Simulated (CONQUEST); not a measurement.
Runs of CONQUEST 1.3 on AlAs. Symmetry: F-43m, No. 216, cubic system. The conventional cell has a = 5.661 Å, b = 5.661 Å, c = 5.661 Å, α = 90.00°, β = 90.00°, γ = 90.00°. As (site symmetry -43m) is surrounded by 4 Al at 2.45 Å. Al (site symmetry -43m) has 4 As at 2.45 Å as nearest neighbours. 

```tsv
task	level	potentials or basis	spin	cell	k mesh	smearing	gap on the mesh (eV)	pressure (GPa)	moment (μB)	largest force (eV/Å)
single point	PBE	PseudoDojo NC PBE, DZP, grid cutoff 120 Ha	off	atoms moved at random, drawn with an rms of 0.05 Å	7 × 7 × 5	fermi-dirac 0.05 eV	1.22	3.3	-	0.68
single point	PBE	PseudoDojo NC PBE, DZP, multi-site functions of range 5 bohr, grid cutoff 120 Ha	off	atoms moved at random, drawn with an rms of 0.05 Å	7 × 7 × 5	fermi-dirac 0.05 eV	1.09	5.9	-	0.69
single point	PBE	PseudoDojo NC PBE, SZP, grid cutoff 120 Ha	off	atoms moved at random, drawn with an rms of 0.05 Å	7 × 7 × 5	fermi-dirac 0.05 eV	1.35	6.6	-	0.78
single point	PBEsol	PseudoDojo NC LDA, SZ, grid cutoff 100 Ha	collinear, antiferromagnetic start	as given	6 × 6 × 4	fermi-dirac 0.1 eV	(d)	5.4	0.00	-
single point	PBEint	PseudoDojo NC PBEsol, SZP, grid cutoff 80 Ha	collinear, ferrimagnetic start	as given	6 × 6 × 4	fermi-dirac 0.027 eV	(c)	4.9	0.00	-
single point	RPBE	PseudoDojo NC PBEsol, DZP, grid cutoff 120 Ha	collinear, ferrimagnetic start	as given	6 × 6 × 4	fermi-dirac 0.027 eV	1.44	(b)	0.00	-
single point	PBE	PseudoDojo NC PBE, SZ, grid cutoff 120 Ha	off	atoms moved at random, drawn with an rms of 0.05 Å	7 × 7 × 5	fermi-dirac 0.05 eV	2.10	8.2	-	0.89
single point	PBEsol	PseudoDojo NC PBE, DZP, grid cutoff 80 Ha	collinear, ferrimagnetic start	as given	6 × 6 × 4	fermi-dirac 0.1 eV	1.29	1.4	0.00	-
single point	PBE	PseudoDojo NC PBE, DZP, multi-site functions of range 8 bohr, grid cutoff 120 Ha	off	atoms moved at random, drawn with an rms of 0.05 Å	7 × 7 × 5	fermi-dirac 0.05 eV	1.34	3.2	-	0.68
band structure	PBEint	PseudoDojo NC PBEsol, SZP, grid cutoff 80 Ha	collinear, ferrimagnetic start	as given	6 × 6 × 4	fermi-dirac 0.027 eV	-	-	0.00	-
single point	PBE	PseudoDojo NC PBE, SZP, grid cutoff 120 Ha	off	as given	8 × 8 × 6	fermi-dirac 0.05 eV	1.53	(a)	-	-
single point	PBE	PseudoDojo NC PBE, DZ, grid cutoff 120 Ha	off	as given	7 × 7 × 5	fermi-dirac 0.05 eV	1.76	4.6	-	-
```

Fill in the values left out.

(a) 6.4; (b) 4.2; (c) 1.42; (d) 2.14.

Caveats: the basis of atomic orbitals isn't converged, which shifts pressures, moduli and gaps; the atomic basis is small (some runs); an odd mesh through Γ misses points on the zone boundary, where band edges often lie (some runs); the potentials were made for another functional, which shifts forces and pressure (some runs); the box holds several primitive cells, so bands are folded and the points are those of the box's own zone (some runs); multi-site functions contract the basis, which raises the energy a little and makes forces and stress less exact (some runs); the run breaks the cell's symmetry a little (some runs).

A k mesh can miss the band edges, and the runs leave out spin-orbit coupling on As.

Wall time of the runs: PBEint band structure, 9.5 s; PBE single point (7 runs), 10 to 55 s each; PBEint single point, 50 s; PBEsol single point (2 runs), 23 to 81 s each; RPBE single point, 90 s. They ran on one thread of various Intel Xeon processors. Launch command of the longest: `Conquest`. Each time covers all that its run computed. The hosts were shared, so the times are rough.
